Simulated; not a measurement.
# Band table of KHg$_{2}$

```xyz
6
Lattice="-2.5800 4.0500 4.3850 2.5800 -4.0500 4.3850 2.5800 4.0500 -4.3850" Properties=species:S:1:pos:R:3 pbc="T T T"
K     2.5800    2.0250    0.4122
K     0.0000    2.0250    3.9728
Hg    2.5800    3.5640   -2.9555
Hg    0.0000    4.5360    1.4295
Hg    2.5800   -0.4860    2.9555
Hg    0.0000    0.4860    7.3405
```

Atom numbers follow the list: K1, K2, Hg3, Hg4, Hg5, Hg6.

The cell is COD entry 2310180, as deposited and not checked against the literature; nothing was relaxed.

Spin–orbit coupling is left out, though it moves levels of the heavy atoms by tenths of an eV or more.

Computed with DFT, PBE, all-electron LAPW, scalar-relativistic.

Sampling and basis: a Γ-centred 5×7×7 k mesh, Fermi–Dirac smearing of 0.05 eV, basis error target 1 meV/atom, no spin polarisation; this mesh doesn't keep the crystal's whole symmetry, which leaves small spurious terms.

Path points, in fractions of the reciprocal vectors: Γ (0.000, 0.000, 0.000), X (0.500, 0.500, -0.500), F2 (0.337, 0.663, -0.337), Σ0 (-0.337, 0.337, 0.337), Y0 (0.463, -0.463, 0.463), U0 (0.537, 0.463, -0.463). Levels in eV from the Fermi level; bands 53 to 97, counted from the lowest band of the run. The gap is zero.

```
# k(1/Å) point b53 b54 b55 b56 b57 b58 b59 b60 b61 b62 b63 b64 b65 b66 b67 b68 b69 b70 b71 b72 b73 b74 b75 b76 b77 b78 b79 b80 b81 b82 b83 b84 b85 b86 b87 b88 b89 b90 b91 b92 b93 b94 b95 b96 b97
0.000 Γ -14.74 -14.68 -14.65 -14.64 -14.64 -14.61 -7.90 -7.70 -7.66 -7.61 -7.54 -7.51 -7.50 -7.43 -7.39 -7.29 -7.15 -7.06 -7.04 -7.00 -6.99 -6.88 -6.83 -6.63 -6.45 -6.44 -6.33 -3.89 -2.83 -1.25 -0.30 0.87 0.96 1.40 1.41 3.47 3.57 3.93 4.33 4.41 5.46 6.09 6.61 6.68 6.75
0.090 - -14.74 -14.68 -14.65 -14.64 -14.64 -14.61 -7.89 -7.69 -7.65 -7.61 -7.58 -7.50 -7.47 -7.45 -7.39 -7.29 -7.15 -7.10 -7.04 -6.97 -6.93 -6.88 -6.83 -6.62 -6.46 -6.44 -6.34 -4.03 -2.63 -1.48 -0.16 0.92 0.92 0.96 1.96 3.46 3.49 4.01 4.35 4.41 5.49 6.07 6.67 6.69 6.78
0.179 - -14.74 -14.68 -14.65 -14.64 -14.64 -14.61 -7.87 -7.68 -7.63 -7.63 -7.61 -7.50 -7.50 -7.42 -7.38 -7.29 -7.16 -7.13 -7.03 -6.90 -6.89 -6.85 -6.82 -6.62 -6.51 -6.43 -6.35 -4.27 -2.18 -1.94 -0.14 0.81 0.84 1.06 2.44 3.37 3.43 4.21 4.41 4.41 5.63 6.01 6.57 6.63 7.13
0.269 - -14.74 -14.68 -14.65 -14.64 -14.63 -14.61 -7.85 -7.68 -7.66 -7.62 -7.60 -7.55 -7.51 -7.41 -7.36 -7.27 -7.17 -7.14 -7.04 -6.89 -6.88 -6.81 -6.67 -6.61 -6.57 -6.44 -6.36 -4.51 -2.45 -1.61 -0.43 0.65 1.11 1.29 2.56 3.39 3.55 4.40 4.50 4.57 5.92 5.92 6.45 6.55 6.95
0.358 - -14.75 -14.69 -14.66 -14.64 -14.63 -14.60 -7.84 -7.72 -7.66 -7.64 -7.57 -7.55 -7.50 -7.43 -7.36 -7.21 -7.17 -7.12 -7.05 -6.90 -6.89 -6.71 -6.66 -6.58 -6.48 -6.46 -6.38 -4.70 -2.97 -0.96 -0.79 0.48 1.43 1.60 2.46 3.34 3.92 4.40 4.60 5.14 5.81 6.17 6.26 6.28 6.63
0.448 - -14.75 -14.69 -14.66 -14.64 -14.63 -14.60 -7.82 -7.76 -7.70 -7.63 -7.57 -7.51 -7.48 -7.45 -7.37 -7.17 -7.16 -7.10 -7.09 -6.92 -6.88 -6.76 -6.62 -6.57 -6.50 -6.38 -6.24 -4.85 -3.46 -1.10 -0.27 0.32 1.56 1.98 2.56 3.29 4.28 4.41 4.71 5.53 5.70 5.80 5.84 6.44 6.55
0.537 - -14.75 -14.70 -14.66 -14.63 -14.62 -14.60 -7.82 -7.78 -7.74 -7.63 -7.57 -7.47 -7.46 -7.44 -7.39 -7.16 -7.16 -7.11 -7.05 -6.92 -6.85 -6.84 -6.57 -6.56 -6.56 -6.37 -5.96 -4.94 -3.92 -1.35 0.19 0.42 1.50 2.41 2.93 3.24 4.41 4.62 4.81 4.90 5.04 5.59 5.86 6.39 6.48
0.627 - -14.76 -14.70 -14.66 -14.63 -14.62 -14.60 -7.82 -7.79 -7.76 -7.63 -7.57 -7.47 -7.43 -7.41 -7.39 -7.22 -7.13 -7.09 -7.03 -6.94 -6.93 -6.78 -6.64 -6.56 -6.51 -6.37 -5.69 -5.00 -4.30 -1.51 0.11 1.02 1.42 2.87 3.22 3.37 4.32 4.33 4.44 4.89 4.91 5.30 5.51 6.43 6.46
0.716 X -14.76 -14.70 -14.66 -14.63 -14.62 -14.60 -7.82 -7.79 -7.77 -7.63 -7.57 -7.48 -7.42 -7.41 -7.35 -7.26 -7.10 -7.08 -7.02 -6.99 -6.93 -6.73 -6.69 -6.55 -6.50 -6.37 -5.56 -5.01 -4.47 -1.56 0.08 1.29 1.39 3.15 3.21 3.60 3.99 4.04 4.43 4.93 4.97 5.10 5.47 6.32 6.46
0.766 - -14.76 -14.70 -14.66 -14.63 -14.62 -14.60 -7.83 -7.79 -7.76 -7.63 -7.57 -7.48 -7.43 -7.41 -7.36 -7.25 -7.09 -7.09 -7.01 -6.98 -6.93 -6.73 -6.69 -6.55 -6.49 -6.37 -5.56 -5.01 -4.46 -1.55 -0.05 1.20 1.54 3.11 3.15 3.54 4.07 4.15 4.47 4.91 4.98 5.11 5.50 6.34 6.41
0.816 - -14.76 -14.70 -14.66 -14.63 -14.62 -14.60 -7.84 -7.78 -7.75 -7.63 -7.56 -7.48 -7.44 -7.40 -7.38 -7.25 -7.12 -7.08 -7.01 -6.96 -6.93 -6.72 -6.70 -6.55 -6.46 -6.37 -5.54 -4.99 -4.46 -1.51 -0.33 0.95 1.89 2.88 3.17 3.38 4.20 4.45 4.60 4.77 5.05 5.20 5.56 6.27 6.42
0.866 - -14.76 -14.70 -14.67 -14.63 -14.62 -14.60 -7.86 -7.78 -7.75 -7.64 -7.55 -7.49 -7.47 -7.40 -7.39 -7.24 -7.15 -7.06 -7.00 -6.93 -6.93 -6.71 -6.70 -6.55 -6.42 -6.37 -5.52 -4.96 -4.46 -1.44 -0.65 0.62 2.31 2.61 3.17 3.21 4.30 4.60 4.83 4.87 5.04 5.41 5.64 6.09 6.53
0.915 - -14.75 -14.70 -14.67 -14.63 -14.63 -14.60 -7.88 -7.77 -7.74 -7.65 -7.54 -7.50 -7.49 -7.42 -7.38 -7.23 -7.19 -7.03 -6.99 -6.94 -6.90 -6.71 -6.67 -6.54 -6.38 -6.37 -5.48 -4.93 -4.47 -1.35 -0.94 0.25 2.34 2.72 2.96 3.27 4.39 4.40 5.01 5.09 5.33 5.65 5.72 5.93 6.59
0.965 - -14.75 -14.70 -14.67 -14.63 -14.63 -14.60 -7.89 -7.77 -7.74 -7.66 -7.53 -7.51 -7.51 -7.45 -7.36 -7.23 -7.22 -7.01 -6.98 -6.95 -6.87 -6.71 -6.64 -6.54 -6.37 -6.34 -5.41 -4.87 -4.49 -1.24 -1.20 -0.14 2.07 2.66 3.23 3.35 4.19 4.48 4.95 5.36 5.63 5.81 5.90 5.97 6.66
1.015 - -14.75 -14.69 -14.68 -14.63 -14.63 -14.60 -7.91 -7.76 -7.73 -7.67 -7.53 -7.53 -7.52 -7.46 -7.33 -7.26 -7.22 -6.98 -6.97 -6.96 -6.86 -6.70 -6.61 -6.54 -6.37 -6.31 -5.33 -4.81 -4.55 -1.39 -1.11 -0.53 1.80 2.42 3.44 3.66 3.98 4.58 4.87 5.52 5.62 5.91 6.16 6.45 6.76
1.065 - -14.75 -14.69 -14.68 -14.63 -14.63 -14.60 -7.92 -7.75 -7.73 -7.69 -7.55 -7.55 -7.51 -7.47 -7.30 -7.30 -7.21 -6.98 -6.96 -6.95 -6.87 -6.67 -6.57 -6.54 -6.36 -6.29 -5.22 -4.73 -4.64 -1.51 -0.96 -0.90 1.55 2.18 3.56 3.77 4.06 4.70 4.76 5.38 5.84 6.01 6.43 6.88 6.93
1.115 F2 -14.75 -14.69 -14.68 -14.64 -14.63 -14.60 -7.92 -7.74 -7.73 -7.71 -7.56 -7.56 -7.51 -7.48 -7.33 -7.27 -7.20 -7.00 -6.94 -6.93 -6.89 -6.65 -6.53 -6.53 -6.36 -6.29 -5.08 -4.77 -4.65 -1.55 -1.26 -0.80 1.32 1.94 3.57 3.68 4.37 4.67 4.83 5.24 6.03 6.09 6.71 6.92 7.01
1.218 - -14.74 -14.69 -14.68 -14.64 -14.63 -14.60 -7.91 -7.74 -7.73 -7.72 -7.59 -7.58 -7.49 -7.47 -7.35 -7.24 -7.19 -7.02 -6.93 -6.91 -6.90 -6.61 -6.53 -6.49 -6.34 -6.33 -5.10 -4.76 -4.52 -1.68 -1.46 -0.54 1.15 1.62 3.25 3.66 4.53 4.74 4.81 5.49 6.05 6.29 6.68 6.82 6.98
1.322 - -14.74 -14.70 -14.68 -14.64 -14.63 -14.60 -7.89 -7.74 -7.74 -7.72 -7.62 -7.62 -7.48 -7.46 -7.37 -7.20 -7.18 -7.05 -6.96 -6.88 -6.88 -6.58 -6.53 -6.45 -6.40 -6.33 -5.20 -4.70 -4.34 -2.14 -1.17 -0.19 1.08 1.22 2.77 3.46 4.55 4.68 4.98 5.82 5.97 6.48 6.57 6.74 6.89
1.426 - -14.74 -14.70 -14.67 -14.64 -14.63 -14.60 -7.87 -7.75 -7.75 -7.71 -7.65 -7.65 -7.46 -7.44 -7.37 -7.18 -7.17 -7.08 -6.99 -6.86 -6.85 -6.58 -6.52 -6.49 -6.42 -6.32 -5.26 -4.70 -4.16 -2.52 -0.74 0.03 0.97 1.06 2.20 3.28 4.43 4.88 5.03 5.57 6.39 6.49 6.66 6.71 6.81
1.530 - -14.74 -14.70 -14.67 -14.64 -14.63 -14.60 -7.86 -7.76 -7.75 -7.71 -7.66 -7.66 -7.45 -7.44 -7.37 -7.17 -7.16 -7.09 -7.00 -6.85 -6.83 -6.58 -6.52 -6.52 -6.41 -6.31 -5.27 -4.70 -4.07 -2.68 -0.33 -0.18 1.06 1.08 1.84 3.22 4.40 4.96 5.09 5.40 6.54 6.57 6.61 6.78 6.80
1.634 - -14.74 -14.70 -14.67 -14.64 -14.63 -14.60 -7.87 -7.75 -7.75 -7.71 -7.65 -7.65 -7.46 -7.44 -7.37 -7.18 -7.17 -7.08 -6.99 -6.86 -6.85 -6.58 -6.52 -6.49 -6.42 -6.32 -5.26 -4.70 -4.16 -2.52 -0.74 0.03 0.97 1.06 2.20 3.28 4.43 4.88 5.03 5.57 6.39 6.49 6.66 6.71 6.81
1.738 - -14.74 -14.70 -14.68 -14.64 -14.63 -14.60 -7.89 -7.74 -7.74 -7.72 -7.62 -7.62 -7.48 -7.46 -7.37 -7.20 -7.18 -7.05 -6.96 -6.88 -6.88 -6.58 -6.53 -6.45 -6.40 -6.33 -5.20 -4.70 -4.34 -2.14 -1.17 -0.19 1.08 1.22 2.77 3.46 4.55 4.68 4.98 5.82 5.97 6.48 6.57 6.74 6.89
1.842 - -14.74 -14.69 -14.68 -14.64 -14.63 -14.60 -7.91 -7.74 -7.73 -7.72 -7.59 -7.58 -7.49 -7.47 -7.35 -7.24 -7.19 -7.02 -6.93 -6.91 -6.90 -6.61 -6.53 -6.49 -6.34 -6.33 -5.10 -4.76 -4.52 -1.68 -1.46 -0.54 1.15 1.62 3.25 3.66 4.53 4.74 4.81 5.49 6.05 6.29 6.68 6.82 6.98
1.946 Σ0 -14.75 -14.69 -14.68 -14.64 -14.63 -14.60 -7.92 -7.74 -7.73 -7.71 -7.56 -7.56 -7.51 -7.48 -7.33 -7.27 -7.20 -7.00 -6.94 -6.93 -6.89 -6.65 -6.53 -6.53 -6.36 -6.29 -5.08 -4.77 -4.65 -1.55 -1.26 -0.80 1.32 1.94 3.57 3.68 4.37 4.67 4.83 5.24 6.03 6.09 6.71 6.92 7.01
2.048 - -14.74 -14.69 -14.68 -14.64 -14.64 -14.60 -7.91 -7.76 -7.73 -7.72 -7.60 -7.57 -7.50 -7.48 -7.38 -7.21 -7.19 -7.03 -6.93 -6.90 -6.89 -6.61 -6.51 -6.48 -6.33 -6.33 -5.14 -4.72 -4.42 -1.94 -1.43 -0.43 0.90 1.48 3.20 3.97 4.28 5.01 5.04 5.12 6.02 6.27 6.74 6.85 6.95
2.151 - -14.74 -14.69 -14.68 -14.64 -14.64 -14.60 -7.89 -7.79 -7.72 -7.71 -7.63 -7.57 -7.49 -7.48 -7.41 -7.17 -7.16 -7.07 -6.99 -6.87 -6.85 -6.62 -6.46 -6.46 -6.42 -6.28 -5.57 -4.26 -4.15 -2.52 -1.09 -0.07 0.58 1.06 2.91 4.00 4.22 5.02 5.20 5.42 5.68 6.32 6.55 6.70 6.95
2.253 - -14.74 -14.69 -14.67 -14.65 -14.64 -14.61 -7.86 -7.81 -7.70 -7.69 -7.64 -7.56 -7.48 -7.48 -7.42 -7.15 -7.11 -7.11 -7.04 -6.85 -6.80 -6.66 -6.53 -6.46 -6.42 -6.24 -6.00 -3.84 -3.73 -3.00 -0.64 0.24 0.37 0.70 2.72 3.76 4.32 5.04 5.28 5.32 5.62 6.08 6.27 6.73 7.17
2.356 - -14.74 -14.68 -14.67 -14.65 -14.64 -14.61 -7.84 -7.82 -7.69 -7.66 -7.63 -7.54 -7.49 -7.47 -7.43 -7.15 -7.13 -7.08 -7.08 -6.84 -6.76 -6.70 -6.66 -6.47 -6.38 -6.36 -6.24 -3.53 -3.36 -3.14 -0.16 0.29 0.43 0.44 2.65 3.59 4.32 4.75 4.89 5.43 5.73 5.73 6.33 6.68 7.27
2.458 - -14.74 -14.68 -14.66 -14.65 -14.64 -14.61 -7.84 -7.81 -7.68 -7.60 -7.60 -7.52 -7.52 -7.46 -7.44 -7.20 -7.12 -7.10 -7.06 -6.84 -6.80 -6.75 -6.72 -6.64 -6.47 -6.36 -6.27 -3.61 -3.24 -2.52 -0.02 0.35 0.53 0.58 2.59 3.49 4.33 4.37 4.49 4.88 5.65 6.24 6.43 6.50 7.20
2.560 - -14.74 -14.68 -14.66 -14.65 -14.64 -14.61 -7.86 -7.78 -7.65 -7.56 -7.55 -7.54 -7.51 -7.45 -7.44 -7.24 -7.14 -7.07 -7.06 -6.92 -6.86 -6.82 -6.79 -6.68 -6.48 -6.35 -6.32 -3.78 -3.02 -1.91 -0.16 0.52 0.59 0.99 2.32 3.49 4.03 4.23 4.32 4.36 5.76 6.05 6.63 6.64 6.99
2.663 - -14.74 -14.68 -14.65 -14.64 -14.64 -14.61 -7.89 -7.73 -7.63 -7.61 -7.54 -7.50 -7.50 -7.46 -7.41 -7.27 -7.15 -7.05 -7.04 -7.02 -6.93 -6.87 -6.81 -6.64 -6.47 -6.39 -6.34 -3.86 -2.88 -1.44 -0.27 0.75 0.75 1.30 1.80 3.55 3.69 3.94 4.29 4.39 5.66 5.96 6.71 6.72 6.75
2.765 Γ -14.74 -14.68 -14.65 -14.64 -14.64 -14.61 -7.90 -7.70 -7.66 -7.61 -7.54 -7.51 -7.50 -7.43 -7.39 -7.29 -7.15 -7.06 -7.04 -7.00 -6.99 -6.88 -6.83 -6.63 -6.45 -6.44 -6.33 -3.89 -2.83 -1.25 -0.30 0.87 0.96 1.40 1.41 3.47 3.57 3.93 4.33 4.41 5.46 6.09 6.61 6.68 6.75
2.855 - -14.73 -14.68 -14.65 -14.64 -14.64 -14.61 -7.89 -7.70 -7.66 -7.61 -7.56 -7.50 -7.48 -7.43 -7.38 -7.29 -7.15 -7.08 -7.05 -7.00 -6.95 -6.88 -6.82 -6.62 -6.45 -6.44 -6.34 -3.95 -2.95 -1.11 -0.20 0.72 1.14 1.43 1.48 3.30 3.35 4.03 4.21 4.31 5.94 6.08 6.55 6.66 6.96
2.945 - -14.72 -14.69 -14.65 -14.64 -14.64 -14.62 -7.88 -7.72 -7.68 -7.60 -7.58 -7.48 -7.45 -7.42 -7.34 -7.30 -7.15 -7.13 -7.04 -7.00 -6.90 -6.89 -6.81 -6.62 -6.45 -6.44 -6.36 -4.09 -3.21 -0.81 0.08 0.55 1.39 1.50 1.69 2.77 2.98 4.15 4.20 4.26 6.06 6.55 6.58 6.71 7.28
3.035 - -14.70 -14.69 -14.65 -14.64 -14.64 -14.63 -7.85 -7.74 -7.70 -7.60 -7.59 -7.44 -7.44 -7.42 -7.30 -7.29 -7.15 -7.14 -7.03 -7.00 -6.90 -6.85 -6.80 -6.60 -6.46 -6.42 -6.38 -4.27 -3.51 -0.45 0.38 0.42 1.50 1.66 2.01 2.34 2.66 4.19 4.25 4.37 6.04 6.40 6.53 7.09 7.14
3.125 - -14.70 -14.68 -14.66 -14.65 -14.63 -14.63 -7.83 -7.76 -7.72 -7.62 -7.58 -7.42 -7.42 -7.41 -7.32 -7.29 -7.13 -7.12 -7.02 -7.00 -6.90 -6.80 -6.78 -6.59 -6.47 -6.40 -6.35 -4.45 -3.80 -0.09 0.28 0.31 1.59 1.96 2.20 2.42 2.61 4.12 4.37 4.64 6.02 6.17 6.29 6.37 6.77
3.215 - -14.72 -14.68 -14.66 -14.65 -14.63 -14.62 -7.80 -7.78 -7.74 -7.65 -7.57 -7.42 -7.42 -7.38 -7.32 -7.32 -7.12 -7.08 -7.01 -7.00 -6.91 -6.76 -6.76 -6.58 -6.48 -6.41 -6.21 -4.62 -4.04 -0.23 0.22 0.27 1.97 1.99 2.28 2.78 3.04 4.07 4.58 5.00 5.47 5.91 5.93 6.06 6.33
3.304 - -14.73 -14.69 -14.66 -14.64 -14.63 -14.62 -7.80 -7.79 -7.75 -7.66 -7.57 -7.43 -7.42 -7.38 -7.34 -7.30 -7.11 -7.07 -7.01 -7.00 -6.92 -6.75 -6.73 -6.57 -6.49 -6.40 -6.00 -4.77 -4.24 -0.79 0.15 0.61 1.75 2.45 2.60 3.30 3.46 4.03 4.71 5.00 5.43 5.60 5.73 5.73 5.85
3.394 - -14.75 -14.70 -14.66 -14.63 -14.62 -14.61 -7.81 -7.78 -7.76 -7.65 -7.57 -7.45 -7.42 -7.40 -7.35 -7.28 -7.10 -7.07 -7.01 -6.99 -6.93 -6.74 -6.71 -6.56 -6.49 -6.38 -5.77 -4.90 -4.38 -1.24 0.11 0.94 1.58 2.86 2.89 3.72 3.87 4.01 4.16 5.24 5.30 5.36 5.58 5.71 5.94
3.484 Y0 -14.76 -14.70 -14.66 -14.63 -14.62 -14.60 -7.82 -7.79 -7.76 -7.63 -7.57 -7.47 -7.42 -7.41 -7.35 -7.26 -7.10 -7.08 -7.01 -6.99 -6.93 -6.73 -6.69 -6.56 -6.50 -6.37 -5.60 -4.99 -4.45 -1.51 0.08 1.20 1.45 3.10 3.15 3.66 4.00 4.02 4.32 4.98 5.04 5.14 5.49 6.32 6.34
3.606 - -14.75 -14.70 -14.66 -14.63 -14.62 -14.61 -7.81 -7.78 -7.75 -7.64 -7.57 -7.45 -7.43 -7.40 -7.38 -7.24 -7.13 -7.08 -7.02 -6.95 -6.93 -6.78 -6.65 -6.56 -6.51 -6.38 -5.81 -5.01 -4.17 -1.22 0.13 0.72 1.58 2.71 2.99 3.66 3.89 4.04 4.20 5.22 5.28 5.60 5.62 5.84 6.00
3.728 - -14.73 -14.69 -14.66 -14.64 -14.63 -14.62 -7.80 -7.77 -7.72 -7.65 -7.57 -7.47 -7.46 -7.41 -7.36 -7.22 -7.16 -7.09 -7.03 -6.92 -6.86 -6.83 -6.62 -6.58 -6.54 -6.40 -6.03 -5.15 -3.57 -0.71 -0.14 0.25 1.80 2.20 2.82 3.11 3.79 4.08 4.36 5.32 5.45 5.49 5.88 5.95 6.52
3.850 - -14.71 -14.68 -14.66 -14.65 -14.63 -14.63 -7.80 -7.73 -7.69 -7.65 -7.57 -7.52 -7.51 -7.37 -7.33 -7.25 -7.17 -7.12 -7.02 -6.91 -6.86 -6.77 -6.61 -6.61 -6.58 -6.42 -6.15 -5.28 -2.85 -1.06 -0.09 0.41 1.79 2.00 2.22 2.88 3.84 4.12 4.42 5.11 5.43 5.52 6.13 6.35 6.62
3.972 - -14.69 -14.69 -14.66 -14.65 -14.63 -14.63 -7.80 -7.71 -7.66 -7.65 -7.57 -7.56 -7.53 -7.34 -7.32 -7.28 -7.17 -7.13 -7.00 -6.90 -6.87 -6.69 -6.68 -6.61 -6.58 -6.42 -6.18 -5.33 -2.24 -1.74 0.30 0.49 1.62 1.62 2.38 2.70 3.89 4.11 4.43 5.04 5.50 5.62 5.76 6.51 6.92
4.094 - -14.71 -14.68 -14.66 -14.65 -14.63 -14.63 -7.80 -7.73 -7.69 -7.65 -7.57 -7.52 -7.51 -7.37 -7.33 -7.25 -7.17 -7.12 -7.02 -6.91 -6.86 -6.77 -6.61 -6.61 -6.58 -6.42 -6.15 -5.28 -2.85 -1.06 -0.09 0.41 1.79 2.00 2.22 2.88 3.84 4.12 4.42 5.11 5.43 5.52 6.13 6.35 6.62
4.216 - -14.73 -14.69 -14.66 -14.64 -14.63 -14.62 -7.80 -7.77 -7.72 -7.65 -7.57 -7.47 -7.46 -7.41 -7.36 -7.22 -7.16 -7.09 -7.03 -6.92 -6.86 -6.83 -6.62 -6.58 -6.54 -6.40 -6.03 -5.15 -3.57 -0.71 -0.14 0.25 1.80 2.20 2.82 3.11 3.79 4.08 4.36 5.32 5.45 5.49 5.88 5.95 6.52
4.337 - -14.75 -14.70 -14.66 -14.63 -14.62 -14.61 -7.81 -7.78 -7.75 -7.64 -7.57 -7.45 -7.43 -7.40 -7.38 -7.24 -7.13 -7.08 -7.02 -6.95 -6.93 -6.78 -6.65 -6.56 -6.51 -6.38 -5.81 -5.01 -4.17 -1.22 0.13 0.72 1.58 2.71 2.99 3.66 3.89 4.04 4.20 5.22 5.28 5.60 5.62 5.84 6.00
4.459 U0 -14.76 -14.70 -14.66 -14.63 -14.62 -14.60 -7.82 -7.79 -7.76 -7.63 -7.57 -7.47 -7.42 -7.41 -7.35 -7.26 -7.10 -7.08 -7.01 -6.99 -6.93 -6.73 -6.69 -6.56 -6.50 -6.37 -5.60 -4.99 -4.45 -1.51 0.08 1.20 1.45 3.10 3.15 3.66 4.00 4.02 4.32 4.98 5.04 5.14 5.49 6.32 6.34
4.466 - -14.76 -14.70 -14.66 -14.63 -14.62 -14.60 -7.82 -7.79 -7.76 -7.63 -7.57 -7.47 -7.42 -7.41 -7.35 -7.26 -7.10 -7.08 -7.02 -6.99 -6.93 -6.73 -6.69 -6.56 -6.50 -6.37 -5.59 -5.00 -4.46 -1.52 0.08 1.22 1.44 3.11 3.16 3.65 4.00 4.02 4.35 4.97 5.02 5.13 5.48 6.35 6.36
4.474 - -14.76 -14.70 -14.66 -14.63 -14.62 -14.60 -7.82 -7.79 -7.76 -7.63 -7.57 -7.47 -7.42 -7.41 -7.35 -7.26 -7.10 -7.08 -7.02 -6.99 -6.93 -6.73 -6.69 -6.56 -6.50 -6.37 -5.58 -5.00 -4.46 -1.53 0.08 1.24 1.43 3.12 3.17 3.64 4.00 4.03 4.37 4.96 5.01 5.12 5.48 6.35 6.40
4.481 - -14.76 -14.70 -14.66 -14.63 -14.62 -14.60 -7.82 -7.79 -7.77 -7.63 -7.57 -7.47 -7.42 -7.41 -7.35 -7.26 -7.10 -7.08 -7.02 -6.99 -6.93 -6.73 -6.69 -6.55 -6.50 -6.37 -5.58 -5.00 -4.46 -1.54 0.08 1.25 1.42 3.13 3.18 3.63 4.00 4.03 4.39 4.95 5.00 5.12 5.48 6.35 6.42
4.488 - -14.76 -14.70 -14.66 -14.63 -14.62 -14.60 -7.82 -7.79 -7.77 -7.63 -7.57 -7.47 -7.42 -7.41 -7.35 -7.26 -7.10 -7.08 -7.02 -6.99 -6.93 -6.73 -6.69 -6.55 -6.50 -6.37 -5.57 -5.01 -4.46 -1.55 0.08 1.26 1.41 3.14 3.19 3.62 4.00 4.03 4.40 4.94 4.99 5.11 5.48 6.34 6.43
4.495 - -14.76 -14.70 -14.66 -14.63 -14.62 -14.60 -7.82 -7.79 -7.77 -7.63 -7.57 -7.47 -7.42 -7.41 -7.35 -7.26 -7.10 -7.08 -7.02 -6.99 -6.93 -6.73 -6.69 -6.55 -6.50 -6.37 -5.57 -5.01 -4.46 -1.55 0.08 1.28 1.40 3.14 3.20 3.61 4.00 4.04 4.41 4.93 4.98 5.11 5.47 6.33 6.44
4.502 - -14.76 -14.70 -14.66 -14.63 -14.62 -14.60 -7.82 -7.79 -7.77 -7.63 -7.57 -7.48 -7.42 -7.41 -7.35 -7.26 -7.10 -7.08 -7.02 -6.99 -6.93 -6.73 -6.69 -6.55 -6.50 -6.37 -5.56 -5.01 -4.46 -1.56 0.08 1.29 1.40 3.15 3.20 3.61 3.99 4.04 4.42 4.93 4.97 5.10 5.47 6.32 6.45
4.509 - -14.76 -14.70 -14.66 -14.63 -14.62 -14.60 -7.82 -7.79 -7.77 -7.63 -7.57 -7.48 -7.42 -7.41 -7.35 -7.26 -7.10 -7.08 -7.02 -6.99 -6.93 -6.73 -6.69 -6.55 -6.50 -6.37 -5.56 -5.01 -4.47 -1.56 0.08 1.29 1.39 3.15 3.21 3.60 3.99 4.04 4.43 4.93 4.97 5.10 5.47 6.32 6.46
4.516 X -14.76 -14.70 -14.66 -14.63 -14.62 -14.60 -7.82 -7.79 -7.77 -7.63 -7.57 -7.48 -7.42 -7.41 -7.35 -7.26 -7.10 -7.08 -7.02 -6.99 -6.93 -6.73 -6.69 -6.55 -6.50 -6.37 -5.56 -5.01 -4.47 -1.56 0.08 1.29 1.39 3.15 3.21 3.60 3.99 4.04 4.43 4.93 4.97 5.10 5.47 6.32 6.46
```

Cost: the run behind this (6 atoms in its input) took 4.7 min of wall time on 2 threads (processor not recorded). The program was a development build.
